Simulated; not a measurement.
## Electron masses and the choice of a transistor channel

Plane-wave DFT, PBE, scalar-relativistic PAW potentials, cutoff 420 eV, no spin-orbit coupling; no spin polarisation. Relaxed crystals whose conduction band edge is a single valley at Γ; masses by central differences along the Cartesian axes of the standard setting.

```csv
crystal,gap (eV),gap kind,m_x,m_y,m_z (mₑ)
GaPO₄ (P3_121),4.42,indirect,0.529,0.528,0.49
AlN (P6_3mc),4.03,direct,0.296,0.296,0.282
Na₂Te (Fm-3m),2.03,direct,0.215,0.215,0.215
Ga₂Se₃ (Cc),1.04,direct,0.16,0.162,0.124
MgO (Fm-3m),4.46,direct,0.337,0.337,0.337
TiO₂ (P4_2/mnm),1.86,direct,1.16,1.16,0.577
```

Task: Take a film 3 nm thick, normal along z, current along x, at 300 K. Work out the injection velocity, the density-of-states capacitance and the confinement shift.

Result: For a non-degenerate gas v_T = √(2k_BT/πm_x) = 5.38×10⁶ cm/s ÷ √(m_x/mₑ); one valley with both spins has C_Q = e²√(m_x m_y)/πħ² = 66.9 μF/cm² × √(m_x m_y)/mₑ; hard walls lift the first subband by ħ²π²/(2m_z t²) = 376 meV nm² ÷ (t² m_z/mₑ).
| crystal | v_T (10⁷ cm/s) | C_Q (μF/cm²) | shift (meV) |
| --- | --- | --- | --- |
| GaPO₄ (P3_121) | 0.74 | 35.4 | 85 |
| AlN (P6_3mc) | 0.99 | 19.8 | 148 |
| Na₂Te (Fm-3m) | 1.16 | 14.4 | 194 |
| Ga₂Se₃ (Cc) | 1.34 | 10.8 | 337 |
| MgO (Fm-3m) | 0.93 | 22.5 | 124 |
| TiO₂ (P4_2/mnm) | 0.50 | 77.6 | 72 |

Task: With a gate oxide of 1 nm equivalent thickness (3.45 μF/cm²), which gives the most current per gate overdrive in the ballistic limit?

Result: The gate capacitance is the series value C_G = 1/(1/C_ox + 1/C_Q), and the current goes as C_G v_T: Ga₂Se₃ (Cc) 1.00, Na₂Te (Fm-3m) 0.92, AlN (P6_3mc) 0.83, MgO (Fm-3m) 0.79, GaPO₄ (P3_121) 0.66, TiO₂ (P4_2/mnm) 0.47 (relative). For an isotropic mass C_G v_T peaks where C_Q = C_ox, at about 0.05 mₑ. This measure doesn't part those within 10 % of the top value: Ga₂Se₃ (Cc), Na₂Te (Fm-3m). C_Q is the degenerate value and v_T the non-degenerate one; at high drain bias only forward-going states fill, which halves C_Q, while degeneracy raises the velocity, so values within about 10 % of each other aren't ranked. Scattering and the charge centroid are left out, and so are side valleys, which confinement lifts less and can make the lowest. Members with gaps over 3 eV here are hard to dope and contact. Compounds of alkali metals are ruled out in practice, since their ions drift in the gate field. In oxides whose conduction band is of d states, electrons tend to self-trap as polarons, and the band mass says little. Semilocal functionals give gaps too small and so, as a rule, masses too light.

Spin-orbit coupling, left out, matters for the members with heavy elements.

Cost: about 27 core-minutes for the runs cited, on Arm Neoverse V2, Intel Xeon Platinum 8488C (Sapphire Rapids), AMD EPYC 9R45 (Zen 5) (shared hosts).